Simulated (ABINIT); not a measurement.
CuAu3:

```xyz
4
Lattice="3.9800 0.0000 0.0000 0.0000 3.9800 0.0000 0.0000 0.0000 3.9800" Properties=species:S:1:pos:R:3 pbc="T T T"
Au    1.9900    1.9900    0.0000
Au    1.9900    0.0000    1.9900
Au    0.0000    1.9900    1.9900
Cu    0.0000    0.0000    0.0000
```

Base run:

| Item | Value |
| --- | --- |
| Program | ABINIT 10.8.3 (patched build) |
| Functional | PBEsol |
| Potentials or basis | PseudoDojo NC SR PBEsol v0.4.1 standard |
| Cutoff | 1252 eV |
| k mesh | 7 × 7 × 7 |
| Occupations | fermi-dirac, width 0.05 eV |
| Spin | no spin polarisation |

Its results: band gap on the k mesh none (metal or under the smearing width); pressure -1.4 GPa.

The run is repeated on the same cell with these changes: potentials or basis from PseudoDojo NC SR PBEsol v0.4.1 standard to JTH PAW PBE v2.0; cutoff from 1252 eV to 707 eV; valence electrons from 76 to 52. What comes out?

Band gap on the k mesh none (metal or under the smearing width); pressure -0.4 GPa.

Caveats: the PAW data sets were made with another functional, which shifts forces and pressure a little (some runs).

Timing: of two timed runs behind this (PBEsol single point; inputs of 4 atoms), the shorter took 96 s of wall time and the longer 4.6 min, on one thread of Intel Xeon 6975P-C (Granite Rapids). Launch command: `abinit run.abi > log 2>&1`. The hosts were shared with other jobs, which can slow a run.
